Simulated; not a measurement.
# SiO$_{2}$: how the energy converges with the cutoff

SiO$_{2}$, R32, a = 7.951 Å, c = 7.850 Å. This isn't the usual stable structure of the compound. The program: PBE, PAW, cutoff varied, Γ-centred 6×6×6 mesh on 9 atoms, Gaussian smearing 0.02 eV; no spin polarisation. Single points at one geometry, the cutoff alone changed; ΔE is the energy at zero smearing over the run at 850 eV (runs within 0.3 meV/atom of it are left out). The runs up to 380 eV lie under the cutoff recommended for these PAW datasets.

| cutoff (eV) | ΔE (meV/atom) |
| --- | --- |
| 150 | 13208.00 |
| 200 | 4573.04 |
| 250 | 1269.22 |
| 300 | 308.75 |
| 350 | 63.51 |
| 380 | 21.38 |
| 420 | 4.40 |
| 460 | 1.31 |
| 520 | 1.00 |
| 600 | ? |

Task: Assume ΔE falls exponentially with the cutoff, fit y = ln ΔE against x, the cutoff in eV, to the other rows, and predict the missing value.

Result: y = 9.489, 8.428, 7.146, 5.733, 4.151, 3.062, 1.482, 0.270, 0.000. Means x = 336.7, y = 4.4179; Σ(Δx)² = 120200, ΣΔxΔy = -3408; the slope is their ratio. y = 13.96 − 0.02835 x, a factor of ten per 81 eV. At 600 eV this gives ΔE = 0.05 meV/atom. The run gave 0.50, a ratio of 0.10. Between neighbouring rows the decay runs from a factor of ten per 58 eV to one per 512 eV, so one exponential is only a rough guide.

Timing: 12 of the runs behind this (PBE single point; inputs of 9 atoms) needed 3.7 to 20 s of wall time each (median 7.1 s), on 2 threads of Intel Xeon Platinum 8259CL (Skylake/Cascade Lake) or Intel Xeon Platinum 8488C (Sapphire Rapids). The hosts were shared, so the times are rough. The program was a development build.
